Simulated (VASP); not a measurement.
Set up this calculation in VASP 6.6.1, as the native input.

- Task: relaxation of cell and atoms
- Functional: RPBE
- Dispersion: D3(BJ)
- Potentials or basis: VASP PAW PBE potentials, release 64 (Mg, O)
- Cutoff: 600 eV
- k mesh: 6 × 6 × 6
- Occupations: fermi-dirac, width 0.05 eV
- Spin: no spin polarisation
- Further INCAR settings: ALGO = Fast; EDIFF = 1e-07; IBRION = 2; EDIFFG = -0.01; NSW = 60; ISIF = 3

The structure of MgO2 lies in POSCAR:

```
MgO2
1.0
    4.8286124700      0.0000000000      0.0000000000
    0.0000000000      4.8286124700      0.0000000000
    0.0000000000      0.0000000000      4.8286124700
Mg O
4 8
Direct
    0.0000000000      0.0000000000      0.0000000000
    0.5000000000      0.0000000000      0.5000000000
    0.5000000000      0.5000000000      0.0000000000
    0.0000000000      0.5000000000      0.5000000000
    0.5894244400      0.9105755600      0.0894244400
    0.9105755600      0.0894244400      0.5894244400
    0.0894244400      0.5894244400      0.9105755600
    0.4105755600      0.4105755600      0.4105755600
    0.5894244400      0.5894244400      0.5894244400
    0.9105755600      0.4105755600      0.0894244400
    0.0894244400      0.9105755600      0.4105755600
    0.4105755600      0.0894244400      0.9105755600
```

The cell is a database's computed one.

These files were run (other wordings do the same):

INCAR

```
SYSTEM = MgO2
  PREC = Accurate
  ENCUT = 600
  EDIFF = 1E-7
  ISMEAR = -1
  SIGMA = 0.05
  LREAL = .FALSE.
  LASPH = .TRUE.
  NELM = 80
  ALGO = Fast
  ISIF = 3
  LWAVE = .FALSE.
  LCHARG = .FALSE.
  GGA = RP
  IVDW = 12
  IBRION = 2
  NSW = 60
  EDIFFG = -0.01
```

KPOINTS

```
regular mesh
0
G
  6 6 6
  0 0 0
```

Potentials or basis: VASP PAW PBE potentials, release 64 (Mg, O).

Launch:

```sh
$ cat potpaw_PBE.64/Mg/POTCAR potpaw_PBE.64/O/POTCAR > POTCAR
$ mpirun -np 1 vasp_std > vasp.out
```

Results of the run:

* Relaxed volume: 8.93 Å³/atom
* Relaxed cell: a = 4.749 Å, b = 4.749 Å, c = 4.749 Å, α = 90.00°, β = 90.00°, γ = 90.00°
* Space group after relaxing (to 0.05 Å): Pa-3 (No. 205)
* Energy gained by relaxing: 10.2 meV/atom
* Ionic steps: 5
* Pressure after relaxing: 0.0 GPa
* Band gap on the k mesh: 4.19 eV, indirect (least direct gap 4.33 eV)
* Dispersion energy per atom: -0.782 eV

Caveat: the PAW data sets were made with another functional, which shifts forces and pressure a little.

It took 6.7 min on 1 thread of Intel(R) Xeon(R) Platinum 8375C CPU @ 2.90GHz (Ice Lake), with other jobs on the host, peak memory 0.32 GiB.
